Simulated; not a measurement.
Sb: the effect of functional

Sb:

```
Sb
1.0
    -1.58698    1.58698    2.72990
     1.58698   -1.58698    2.72990
     1.58698    1.58698   -2.72990
Sb
1
Direct
  0.00000 0.00000 0.00000
```

This isn't the form of Sb at room conditions, which is rhombohedral.

The cell isn't the ideal one: volume scaled by 1.02.

Alike in all runs:

| Property | Result |
| --- | --- |
| Program | unnamed code |
| Task | single point |
| Potentials or basis | all-electron LAPW, scalar-relativistic |
| Cutoff | 182 eV (chosen from the basis error) |
| Basis error allowed | 0.001 eV/atom |
| k mesh | 12 × 12 × 12 |
| Occupations | fermi-dirac, width 0.05 eV |
| Spin | no spin polarisation |

One run gave: pressure -3.5 GPa. Which functional did it use?
A. r2SCAN
B. PBEsol
C. LDA

C.

| functional | pressure (GPa) |
| --- | --- |
| LDA | -3.5 |
| PBEsol | -2.4 |
| r2SCAN | 0.0 |

Time and hardware: 3 timed runs behind this needed 9.9 to 13 s of wall time each, on one thread of Intel Xeon Platinum 8488C (Sapphire Rapids). The hosts were shared with other jobs. The program was a development build.
